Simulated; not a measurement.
## A run on TiO that went wrong

Someone meant to compute TiO with r2SCAN, plane waves and PAW and wrote this input.

```yaml
crystal:
  lattice:
    - [2.8516080131, 0.0, 0.0]
    - [-1.4258040066, 2.469564981, 0.0]
    - [0.0, 0.0, 5.567503]
  atoms:
    - { symbol: Ti, position: [0.0, 0.0, 0.5] }
    - { symbol: Ti, position: [0.6666666667, 0.3333333333, 0.75] }
    - { symbol: O, position: [0.0, 0.0, 0.0] }
    - { symbol: O, position: [0.3333333333, 0.6666666667, 0.25] }
basis:
  ecutwfc: 500
kpoints:
  mp_grid: { grid: [18, 18, 8] }
hamiltonian:
  xc: r2scan
scf:
  occupations: { method: gaussian, width: 0.1 }
  max_iter: 88
output:
  forces: true
  stress: true
  eigenvalues: true
```

Command:

```bash
dft run input.yaml --threads 1 --pin off --max-ram 2560MiB --backend cpu --events-out ev --progress --plain --runs-dir out
```

Output, shortened (HF is the Harris–Foulkes energy, dr2 the density residual in eV):

```text
Pseudopotential: O, paw, valence charge 6, recommended cutoff 500 eV (meta_gga)
Crystal: 4 atoms, lattice volume = 39.208 Å³
Basis set: ecut = 500 eV, 1005 PW (Γ), exchange–correlation on 96×96×180 points (64 copies of the dense FFT grid, shifted against one another)
Bands: 22, of which v1, the nominal top of the filled ones, is band 18 counted from 1 (17 counted from 0)
Symmetry: 6 space group operations
Space group: P3m1 (ITA 156), of the structure as read, at distance tolerance 3.4e-5 Å
k-points: 266 of 2592 (time reversal used)
PAW frozen core: Ti, regenerated for the run's functional (the file was generated under x = pbe(κ = 0.804, μ = 0.2195), c = pbe(β = 0.0667))
PAW frozen core: O, regenerated for the run's functional (the file was generated under x = pbe(κ = 0.804, μ = 0.2195), c = pbe(β = 0.0667))
Initial density: superposition of atomic densities, corrected by the library's trained network
SCF iter   1: HF=-6141.209942 eV  Δρ=6.43e-2  dr2=3.73e0  dr2_τ=2.65e-1
SCF iter   2: HF=-6141.183335 eV  Δρ=4.86e-2  dr2=9.24e-1  dr2_τ=2.04e-1
SCF iter   3: HF=-6141.130495 eV  Δρ=1.23e-2  dr2=1.86e-1  dr2_τ=2.83e-3
SCF iter   4: HF=-6141.117865 eV  Δρ=9.28e-3  dr2=3.75e-2  dr2_τ=3.80e-3
   ...
SCF iter   9: HF=-6141.114563 eV  Δρ=1.30e-4  dr2=9.42e-6  dr2_τ=4.72e-7
SCF iter  10: HF=-6141.114562 eV  Δρ=2.14e-5  dr2=2.33e-7  dr2_τ=1.72e-8
SCF iter  11: F=-6141.114562 eV  HF=-6141.114562 eV  Δρ=6.54e-6  dr2=2.19e-8  dr2_τ=1.20e-9
SCF 1 converged in 11 iterations: F = -6141.114562 eV  dr2 = 2.19e-8
SCF converged after 11 iterations
Free energy (F): -6141.114562 eV
E sigma→0 (E₀):  -6141.107290 eV
Entropy (-TS):   -0.014544 eV (-3.636 meV/atom)
Fermi energy:    14.115566 eV
--- Forces (eV/Å), atoms counted from 1 ---
  atom   1  Ti     0.00000000     0.00000000   -13.79801576
  atom   2  Ti    -0.00000000    -0.00000000    13.52912419
  atom   3  O     -0.00000000    -0.00000000    -7.14968829
  atom   4  O     -0.00000000    -0.00000000     7.41818935
--- Stress (GPa, compression-positive) ---
       31.370141       0.000000      -0.000000
        0.000000      31.370141      -0.000000
       -0.000000      -0.000000      24.208274
  P = ⅓ Tr σ = 28.9829 GPa (289.829 kbar)
```

Question: The run converged, but its numbers aren't those of the intended crystal and state. Why?

Answer: The fault is two atoms' positions swapped. Two unlike atoms sit on each other's sites. The cure is the atoms on their own sites.

The change to the input (which also takes the iteration limit of the reference run):

```diff
 crystal:
   atoms:
-    - { symbol: Ti, position: [0.0, 0.0, 0.5] }
+    - { symbol: Ti, position: [0.33333333, 0.66666667, 0.25] }
-    - { symbol: O, position: [0.3333333333, 0.6666666667, 0.25] }
+    - { symbol: O, position: [0.0, 0.0, 0.5] }
 scf:
-  max_iter: 88
```

The mended run converges, with a pressure of -5.33 GPa, no gap. The faulty run's energy lay 2.60 eV per atom higher.

Time of the mended run: 22 s on 1 thread of Arm Neoverse V2, on a shared host, peak memory 0.53 GiB.

This form isn't the usual stable structure of the compound.